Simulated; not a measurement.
# LuAu, one cell by several methods

```xyz
2
Lattice="3.4955 0.0000 0.0000 0.0000 3.4955 0.0000 0.0000 0.0000 3.4955" Properties=species:S:1:pos:R:3 pbc="T T T"
Lu    1.7477    1.7477    1.7477
Au    0.0000    0.0000    0.0000
```

Atom numbers follow the list: Lu1, Au2.

The cell is COD entry 1510226, as deposited and not checked against the literature; nothing was relaxed.

Spin–orbit coupling is left out, though it moves levels of the heavy atoms by tenths of an eV or more.

Methods: DFT, PBE, PAW with the program's default frozen-core files, scalar-relativistic; DFT, PBE, all-electron PAW with datasets made for the crystal, scalar-relativistic; DFT, PBE, all-electron LAPW, scalar-relativistic.

For PAW: a Γ-centred 9×9×9 k mesh, Fermi–Dirac smearing of 0.03 eV, cutoff 420 eV, no spin polarisation. The crystal-made all-electron datasets (AE datasets) take a cutoff of 340 eV at this cell. LAPW targets a basis error of 0.25 meV/atom. The runs share mesh, smearing and spin set-up. Plane-wave (PAW) pressures include the program's estimate of the Pulay term.

Stress and pressure are positive in compression.

Levels count from the Fermi level.

```csv
quantity,PAW,AE datasets,LAPW
pressure (GPa),3.52,3.53,3.53
highest filled level at M (eV),-0.075,-0.076,-0.076
lowest empty level at M (eV),1.573,1.574,1.574
highest filled level at X (eV),-2.967,-2.967,-2.967
lowest empty level at X (eV),0.221,0.220,0.220
highest filled level at R (eV),-1.702,-1.702,-1.702
lowest empty level at R (eV),0.472,0.469,0.469
```

PAW's pressure differs from the LAPW value by about 0.01 GPa or less. Datasets made for the crystal and LAPW share parts of one code, so their agreement isn't an independent check.

Run times: 3 timed runs behind this (inputs of 2 atoms) took 12 to 33 s of wall time each, on one thread (processor not recorded). The program was a development build.
